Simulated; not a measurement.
Runs of the program on NbIr. It takes space group P4/mmm (No. 123, tetragonal). Conventional cell: a = 2.850 Å, b = 2.850 Å, c = 3.861 Å, α = 90.00°, β = 90.00°, γ = 90.00°. Ir (site symmetry 4/mmm) has 8 Nb at 2.79 Å and 4 Ir at 2.85 Å as nearest neighbours. Around Nb (site symmetry 4/mmm) lie 8 Ir at 2.79 Å and 4 Nb at 2.85 Å.

```csv
task,level,spin,cell,k mesh,cutoff (eV),points for each segment of the path,atoms under strain,q mesh,gap on the mesh (eV),pressure (GPa),relaxed volume (Å³/atom)
band structure,RPBE,off,as given,9 × 9 × 7,420,14,-,-,none,(b),-
elastic constants,LDA,off,as given,8 × 8 × 6,420,-,clamped,-,none,-7.0,-
phonons,PBEsol,off,as given,8 × 8 × 6,420,8,-,2 × 2 × 2,none,-,-
relaxation of cell and atoms,PBEsol,off,relaxed,9 × 9 × 7,420,-,-,-,none,0.0,15.54
relaxation of cell and atoms,LDA,off,relaxed,9 × 9 × 7,420,-,-,-,none,0.0,15.27
relaxation of cell and atoms,RPBE+D3(BJ),off,relaxed,9 × 9 × 7,420,-,-,-,none,0.0,(a)
band structure,r2SCAN,"SOC, no magnetisation",as given,9 × 9 × 7,500,14,-,-,none,2.6,-
band structure,r2SCAN,off,as given,9 × 9 × 7,500,14,-,-,none,2.6,-
```

Alike in all rows: potentials or basis built-in PAW; smearing fermi-dirac 0.05 eV.

Estimate the missing entries.

(a) 13.77; (b) 9.8.

Caveats: the PAW data sets come from PBE, with cores solved anew for the run's functional, which leaves a small shift of forces and pressure; the plane-wave basis is chosen anew once the cell has moved, so the energies of steps on either side of that aren't comparable (some runs); spin-orbit coupling is left out, which moves the levels of the heavy elements (some runs); the cell is more than 3 GPa from zero pressure, which shifts response properties (some runs); elastic constants of metals need much finer meshes, so these are rough (some runs); the volume moved by -12 % from the deposited cell, more than functionals usually miss (some runs); pairwise dispersion overbinds metals, which lowers pressure and volume (some runs).

A k mesh can miss the band edges, and rows without SOC leave out spin-orbit coupling on Ir, Nb.

A gap of «none» marks a metal or a gap under the smearing width.

Runs at the PBE level aren't shown here.

Run times: 8 timed runs behind this took 2.2 to 61 s of wall time each (median 6 s), on 2 threads of Arm Neoverse V2. For example: RPBE band structure (2 atoms), 2.2 s; r2SCAN band structure (2 atoms), 4.5 s; RPBE+D3(BJ) cell relaxation (2 atoms), 6 s; LDA cell relaxation (2 atoms), 6.1 s; r2SCAN band structure with spin-orbit coupling (2 atoms), 30 s; PBEsol phonon run, 61 s. Launch command: `dft run input.yaml --threads 2 --pin off --max-ram 5632MiB --backend cpu --events-out ev --progress --plain --runs-dir out`. Each time covers all that its run computed. The hosts were shared with other jobs. The program was a development build.
